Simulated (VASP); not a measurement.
Crystal: GaAs.

```xyz
4
Lattice="3.9936 0.0000 0.0000 -1.9968 3.4586 0.0000 0.0000 0.0000 6.5861" Properties=species:S:1:pos:R:3 pbc="T T T"
As    1.9968    1.1529    5.7564
As    0.0000    2.3057    2.4633
Ga    1.9968    1.1529    3.2929
Ga    0.0000    2.3057    6.5860
```

Measurements of this composition are mostly on another form, of space group No. 216.

- Program: VASP 6.6.1
- Task: relaxation of cell and atoms
- Functional: PBE
- Potentials or basis: VASP PAW PBE potentials, release 54 (As, Ga_d)
- Cutoff: 600 eV
- k mesh: 8 × 8 × 4
- Occupations: fermi-dirac, width 0.05 eV
- Spin: no spin polarisation

At the start: pressure 2.9 GPa; volume 22.74 Å³/atom.

Q: How do energy, volume and symmetry change on relaxing?

A: Over 3 steps the energy falls by 8.9 meV/atom and the volume is 23.76 Å³/atom (+4.5 %); space group P6_3mc (No. 186, to 0.05 Å).

Step by step:
| step | energy change (eV) | largest force (eV/Å) | pressure (GPa) | volume (Å³) |
| --- | --- | --- | --- | --- |
| 1 | 0.0000 | 0.0149 | 2.89 | 90.97 |
| 2 | -0.0315 | 0.0176 | -0.85 | 96.48 |
| 3 | -0.0354 | 0.0102 | -0.02 | 95.05 |

Final structure:
```xyz
4
Lattice="4.0532 0.0000 0.0000 -2.0266 3.5102 0.0000 0.0000 0.0000 6.6806" Properties=species:S:1:pos:R:3 pbc="T T T"
As    2.0266    1.1701    5.8384
As    0.0000    2.3401    2.4981
Ga    2.0266    1.1701    3.3407
Ga    0.0000    2.3401    0.0004
```

The PBE cell relaxation behind this (4 atoms in its input) took 3.6 min of wall time on one MPI rank of AMD EPYC 7R43 (Zen 3). Launch command: `mpirun -np 1 vasp_std > vasp.out`. The host was shared with other jobs, which can slow a run.
